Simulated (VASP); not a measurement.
# Ti2O (P-3m1) in VASP: a series of runs

One crystal, Ti2O, is run at these levels: PBE; tasks: single point.

Everything below comes from runs of VASP 6.6.1. Logs are shortened: lines on timing, memory, paths and dates and some standing lists are left out, and cuts for length are marked.

### 1 The crystal as given

Symmetry: P-3m1, No. 164, trigonal system. The conventional cell has a = 2.919 Å, b = 2.919 Å, c = 4.713 Å, α = 90.00°, β = 90.00°, γ = 120.00°. Ti (site symmetry 3m) has 3 O at 2.14 Å as nearest neighbours. O (site symmetry -3m) is surrounded by 6 Ti at 2.14 Å.

### 2 Single point, PBE

Input file INCAR:

```
SYSTEM = Ti2O
ADDGRID = .False.
ALGO = Normal
EDIFF = 1E-6
ENCUT = 900
GGA = PE
ISIF = 2
ISMEAR = 0
LASPH = .True.
LCHARG = .False.
LREAL = .False.
LWAVE = .False.
NELM = 100
PREC = Normal
SIGMA = 0.05
```

Input file KPOINTS:

```
k-points
0
Gamma
  11 11 6
  0 0 0
```

Input file POSCAR:

```
Ti2O
1.0
    2.9194000000      0.0000000000      0.0000000000
   -1.4597000000      2.5282745638      0.0000000000
    0.0000000000      0.0000000000      4.7130000000
Ti O
2 1
Direct
    0.3122740000      0.6520910000      0.7058380000
    0.6844540000      0.3305170000      0.2873400000
   -0.0178690000     -0.0046390000      0.0063140000
```

Potentials or basis: VASP PAW PBE potentials, release 64 (Ti_sv, O_h).

Launch:

```bash
$ cat potpaw_PBE.64/Ti_sv/POTCAR potpaw_PBE.64/O_h/POTCAR > POTCAR
$ mpirun -np 1 vasp_std > vasp.out
```

OUTCAR:

```text
SYSTEM = Ti2O
   EDIFF = 1E-6
   ENCUT = 900
   GGA = PE
   ISIF = 2
   ISMEAR = 0
   LASPH = .True.
   LREAL = .False.
   NELM = 100
   PREC = Normal

 Found    364 irreducible k-points:

 Following reciprocal coordinates:
            Coordinates               Weight
  0.000000  0.000000  0.000000      1.000000
  0.090909  0.000000  0.000000      2.000000
  0.000000  0.090909  0.000000      2.000000
 -0.090909  0.090909  0.000000      2.000000
  0.181818  0.000000  0.000000      2.000000
  0.000000  0.181818  0.000000      2.000000
   k-points           NKPTS =    364   k-points in BZ     NKDIM =    364   number of bands    NBANDS=     19
   number of dos      NEDOS =    301   number of ions     NIONS =      3
   total plane-waves  NPLWV =  20736
   dimension x,y,z NGX =    24 NGY =   24 NGZ =   36
   dimension x,y,z NGXF=    48 NGYF=   48 NGZF=   72
   ions per type =               2   1
   NGX,Y,Z   is equivalent  to a cutoff of  13.67, 13.67, 12.70 a.u.
   NGXF,Y,Z  is equivalent  to a cutoff of  27.33, 27.33, 25.40 a.u.
 SYSTEM =  Ti2O
   PREC   = normal    normal or accurate (medium, high low for compatibility)
   ISTART =      0    job   : 0-new  1-cont  2-samecut
   ICHARG =      2    charge: 1-file 2-atom 10-const
   ISPIN  =      1    spin polarized calculation?
   LNONCOLLINEAR =      F non collinear calculations
   LSORBIT =      F    spin-orbit coupling
   LASPH  =      T    aspherical Exc in radial PAW
   ENCUT  =  900.0 eV  66.15 Ry    8.13 a.u.   7.14  7.14 11.53*2*pi/ulx,y,z
   NELM   =    100;   NELMIN=  2; NELMDL= -5     # of ELM steps
   EDIFF  = 0.1E-05   stopping-criterion for ELM
[... 12 lines left out ...]
   EMIN   =  10.00;   EMAX   =-10.00  energy-range for DOS
   EFERMI =   0.00;   METHOD = LEGACY
   ISMEAR =     0;   SIGMA  =   0.05  broadening in eV -4-tet -1-fermi 0-gaus
   EFERMI_NEDOS =   21; number of points for ismear=-14 and -15
   IALGO  =     38    algorithm
[... 12 lines left out ...]
   LRPA    =     F    only Hartree local field effects (RPA)
 non-spin polarized calculation
 Gauss-broadening in eV      SIGMA  =   0.05
  energy-cutoff  :      900.00
  volume of cell :       34.79
 maximum number of plane-waves:      2148
   NGX = 15   NGY = 15   NGZ = 23

 number of electron      29.9999996 magnetization

 Free energy of the ion-electron system (eV)
  ---------------------------------------------------
  ext. energy  EPLUGINS =         0.00000000
  ---------------------------------------------------
  free energy    TOTEN  =       -25.69176179 eV

  energy without entropy =      -25.69084226  energy(sigma->0) =      -25.69130202

 E-fermi :  10.7142     XC(G=0): -12.5041

 val. band max:       10.6995430486   @ k =  -0.0909  -0.4545   0.5000
 cond. band min:      10.7187778352   @ k =   0.0000   0.0000   0.3333
 fundamental gap:      0.0192347866
 Fermi energy:        10.7141673218

 k-point     1 :       0.0000    0.0000    0.0000
  band No.  band energies     occupation
      1     -46.5496      2.00000
      2     -46.3119      2.00000
      3     -23.3033      2.00000
      4     -22.5098      2.00000
      5     -22.4635      2.00000
      6     -22.3474      2.00000
[... 11 lines left out ...]
     18      11.3633      0.00000
     19      11.4623      0.00000

 k-point     2 :       0.0909    0.0000    0.0000
  band No.  band energies     occupation
      1     -46.5385      2.00000
      2     -46.3102      2.00000
      3     -23.2784      2.00000
      4     -22.5741      2.00000
      5     -22.4827      2.00000
      6     -22.3621      2.00000
[... 11 lines left out ...]
     18      11.3621      0.00000
     19      11.6855      0.00000

 k-point     3 :       0.0000    0.0909    0.0000
  band No.  band energies     occupation
      1     -46.5391      2.00000
      2     -46.3096      2.00000
      3     -23.2798      2.00000
      4     -22.5554      2.00000
      5     -22.5001      2.00000
      6     -22.3742      2.00000
[... 11 lines left out ...]
     18      11.5436      0.00000
     19      11.6421      0.00000

 k-point     4 :      -0.0909    0.0909    0.0000
  band No.  band energies     occupation
      1     -46.5393      2.00000
      2     -46.3093      2.00000
      3     -23.2802      2.00000
      4     -22.5474      2.00000
      5     -22.5083      2.00000
      6     -22.3777      2.00000
[... 11 lines left out ...]
     18      11.5549      0.00000
     19      11.6262      0.00000

 k-point     5 :       0.1818    0.0000    0.0000
  band No.  band energies     occupation
      1     -46.5077      2.00000
      2     -46.3065      2.00000
      3     -23.2110      2.00000
      4     -22.7157      2.00000
      5     -22.5290      2.00000
      6     -22.4704      2.00000
[... 11 lines left out ...]
     18      11.7754      0.00000
     19      12.2490      0.00000

 k-point     6 :       0.0000    0.1818    0.0000
  band No.  band energies     occupation
      1     -46.5102      2.00000
      2     -46.3039      2.00000
      3     -23.2163      2.00000
      4     -22.6932      2.00000
      5     -22.5464      2.00000
      6     -22.4839      2.00000
[... 11 lines left out ...]
     18      11.9909      0.00000
     19      12.1775      0.00000

 [... further k-points ...]
[... 5 lines left out ...]
  --------------------------------------------------------------------------------------
  -------------------------------------------------------------------------------------
  Total        2.1194132      1.8464111      4.6238364      0.2264593      0.1069391      0.0088809
  in kB       97.6137345     85.0400875    212.9598638     10.4300294      4.9252916      0.4090284
  external PRESSURE =     131.8712286 kB  Pullay stress =       0.0000000 kB

 VOLUME and BASIS-vectors are now :
 -----------------------------------------------------------------------------
  energy-cutoff  :      900.00
  volume of cell :       34.79
      direct lattice vectors                 reciprocal lattice vectors
     2.919400000  0.000000000  0.000000000     0.342536138  0.197763331  0.000000000
    -1.459700000  2.528274564  0.000000000     0.000000000  0.395526662  0.000000000
     0.000000000  0.000000000  4.713000000     0.000000000  0.000000000  0.212179079

 POSITION                                       TOTAL-FORCE (eV/Angst)
 -----------------------------------------------------------------------------------
     -0.04020      1.64867      3.32661         0.177052      0.171694      2.846863
      1.51574      0.83564      1.35423        -0.548982     -0.065937     -2.266823
      1.41430      2.51655      0.02976         0.371930     -0.105757     -0.580040
 -----------------------------------------------------------------------------------
    total drift:                                0.002243     -0.001696      0.001462

  FREE ENERGIE OF THE ION-ELECTRON SYSTEM (eV)
  ---------------------------------------------------
  free  energy   TOTEN  =       -25.6917617865 eV

  energy  without entropy=      -25.6908422559  energy(sigma->0) =      -25.69130202
```

OSZICAR:

```text
N       E                     dE             d eps       ncg     rms          rms(c)
DAV:   1     0.414783293428E+03    0.41478E+03   -0.21924E+04 13832   0.289E+03
DAV:   2     0.414002809978E+02   -0.37338E+03   -0.36552E+03 13883   0.649E+02
DAV:   3    -0.258083302137E+02   -0.67209E+02   -0.65195E+02 25341   0.191E+02
DAV:   4    -0.293884229606E+02   -0.35801E+01   -0.35523E+01 17749   0.517E+01
DAV:   5    -0.295945225065E+02   -0.20610E+00   -0.20565E+00 22404   0.980E+00    0.176E+01
DAV:   6    -0.259029822040E+02    0.36915E+01   -0.22907E+01 18218   0.487E+01    0.640E+00
DAV:   7    -0.256962450669E+02    0.20674E+00   -0.26346E+00 21536   0.152E+01    0.330E+00
DAV:   8    -0.257389545280E+02   -0.42709E-01   -0.74207E-01 21520   0.140E+01    0.235E+00
DAV:   9    -0.256861406201E+02    0.52814E-01   -0.45102E-01 19586   0.921E+00    0.108E+00
DAV:  10    -0.256905312442E+02   -0.43906E-02   -0.62572E-02 22177   0.380E+00    0.243E-01
DAV:  11    -0.256916605462E+02   -0.11293E-02   -0.75202E-03 18323   0.102E+00    0.980E-02
DAV:  12    -0.256917651187E+02   -0.10457E-03   -0.11774E-03 22330   0.449E-01    0.518E-02
DAV:  13    -0.256917656357E+02   -0.51700E-06   -0.17095E-04 19156   0.147E-01    0.195E-02
DAV:  14    -0.256917639716E+02    0.16641E-05   -0.29021E-05 21580   0.737E-02    0.616E-03
DAV:  15    -0.256917618172E+02    0.21544E-05   -0.47563E-06 16038   0.321E-02    0.203E-03
DAV:  16    -0.256917617865E+02    0.30671E-07   -0.47312E-07  9760   0.839E-03
   1 F= -.25691762E+02 E0= -.25691302E+02  d E =-.919531E-03
```

stdout:

```text
POSCAR found type information on POSCAR TiO
 POSCAR found :  2 types and       3 ions
 scaLAPACK will be used
 LDA part: xc-table for (Slater+PW92), standard interpolation
 POSCAR, INCAR and KPOINTS ok, starting setup
 FFT: planning ... GRIDC
 FFT: planning ... GRID_SOFT
 FFT: planning ... GRID
 WAVECAR not read
 entering main loop
```

Wall time 2.2 min (1 thread of Intel Xeon Platinum 8559C (Emerald Rapids), shared host); peak memory 0.55 GiB.

These settings aren't checked as converged: the numbers below hold their error.

What came out:

```
Free energy            : -25.6918 eV
Pressure               : 13.2 GPa
Largest force          : 2.858 eV/Å
Band gap on the k mesh : none (metal or under the smearing width)
```

Caveat: the cutoff is under 1.25 times the usual one of these potentials, so pressure, stress and relaxed cells hold a basis-set (Pulay) error; semilocal functionals often make such compounds metallic where correlation or magnetic order opens a gap, which also shifts bond lengths.

### 3 Single point, PBE

INCAR, as its differences from that of step 2:

```diff
@@ -10,6 +10,6 @@
 LCHARG = .False.
-LREAL = .False.
+LREAL = Auto
 LWAVE = .False.
 NELM = 100
-PREC = Normal
+PREC = Accurate
 SIGMA = 0.05
```

KPOINTS is that of step 2.

Input file POSCAR:

```
Ti2O
1.0
    2.9194000000      0.0000000000      0.0000000000
   -1.4597000000      2.5282745638      0.0000000000
    0.0000000000      0.0000000000      4.7130000000
Ti O
2 1
Direct
    0.3333333333      0.6666666667      0.7212600000
    0.6666666667      0.3333333333      0.2787400000
    0.0000000000      0.0000000000      0.0000000000
```

Potentials or basis: VASP PAW PBE potentials, release 64 (Ti_sv, O_h).

Launch:

```bash
$ cat potpaw_PBE.64/Ti_sv/POTCAR potpaw_PBE.64/O_h/POTCAR > POTCAR
$ mpirun -np 1 vasp_std > vasp.out
```

Wall time 1.8 min (1 thread of Intel Xeon Platinum 8559C (Emerald Rapids), shared host); peak memory 0.23 GiB.

These settings aren't checked as converged: the numbers below hold their error.

Results:

| Property | Result |
| --- | --- |
| Free energy | -25.9327 eV |
| Pressure | 11.9 GPa |
| Largest force | 1.068 eV/Å |
| Band gap on the k mesh | none (metal or under the smearing width) |

Caveat: the cutoff is under 1.25 times the usual one of these potentials, so pressure, stress and relaxed cells hold a basis-set (Pulay) error; semilocal functionals often make such compounds metallic where correlation or magnetic order opens a gap, which also shifts bond lengths; forces of over 1 eV/Å show positions far from the minimum, so gaps and moduli don't describe the material at rest.
